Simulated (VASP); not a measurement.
Write the native input for VASP 6.6.1 that does the following.

| Item | Value |
| --- | --- |
| Task | relaxation of cell and atoms |
| Functional | LDA |
| Potentials or basis | VASP PAW LDA potentials, release 64 (Ti_sv, Sn_d) |
| Cutoff | 600 eV |
| k mesh | 9 × 9 × 8 |
| Occupations | methfessel-paxton, width 0.1 eV |
| Spin | no spin polarisation |
| Further INCAR settings | ALGO = Normal; EDIFF = 1e-07; IBRION = 2; EDIFFG = -0.005; NSW = 90; ISIF = 3 |

The structure of Ti3Sn lies in POSCAR:

```
Ti3Sn                                   
1.0
    5.7764373322     -0.0000000000      0.0000000000
   -2.8882186661      5.0025414730     -0.0000000000
    0.0000000000     -0.0000000000      4.6568218566
  Ti              Sn            
     6     2
Direct
     0.1639461249988442    0.3278922499976885    0.7500000000000000
     0.6721077500023115    0.8360538750011558    0.7500000000000000
     0.1639461249988443    0.8360538750011558    0.7500000000000000
     0.8360538750011558    0.6721077500023116    0.2500000000000000
     0.3278922499976885    0.1639461249988442    0.2500000000000000
     0.8360538750011558    0.1639461249988442    0.2500000000000000
     0.6666666699999979    0.3333333300000021    0.7500000000000000
     0.3333333300000021    0.6666666699999979    0.2500000000000000
```

The cell is a database's computed one.

The input as run:

INCAR

```
ALGO = Normal
EDIFF = 1E-7
EDIFFG = -0.005
ENCUT = 600
IBRION = 2
ISIF = 3
ISMEAR = 1
KPAR = 2
LASPH = T
LCHARG = F
LREAL = F
LWAVE = F
NELM = 80
NSW = 90
PREC = Accurate
SIGMA = 0.1
```

KPOINTS

```
k-points
0
Gamma
  9 9 8
```

Potentials or basis: VASP PAW LDA potentials, release 64 (Ti_sv, Sn_d).

The run is started by

```console
$ cat potpaw_LDA.64/Ti_sv/POTCAR potpaw_LDA.64/Sn_d/POTCAR > POTCAR
$ mpirun -np 2 vasp_std > vasp.out
```

Results of the run:

| Item | Value |
| --- | --- |
| Relaxed volume | 16.81 Å³/atom |
| Relaxed cell | a = 5.776 Å, b = 5.776 Å, c = 4.655 Å, α = 90.00°, β = 90.00°, γ = 120.00° |
| Space group after relaxing (to 0.05 Å) | P6_3/mmc (No. 194) |
| Energy gained by relaxing | 0.0 meV/atom |
| Ionic steps | 2 |
| Pressure after relaxing | 0.0 GPa |
| Band gap on the k mesh | none (metal or under the smearing width) |

Run time: 4.4 min on 2 MPI ranks on Intel(R) Xeon(R) 6975P-C (Granite Rapids), on a shared host, peak memory 0.55 GiB a rank.
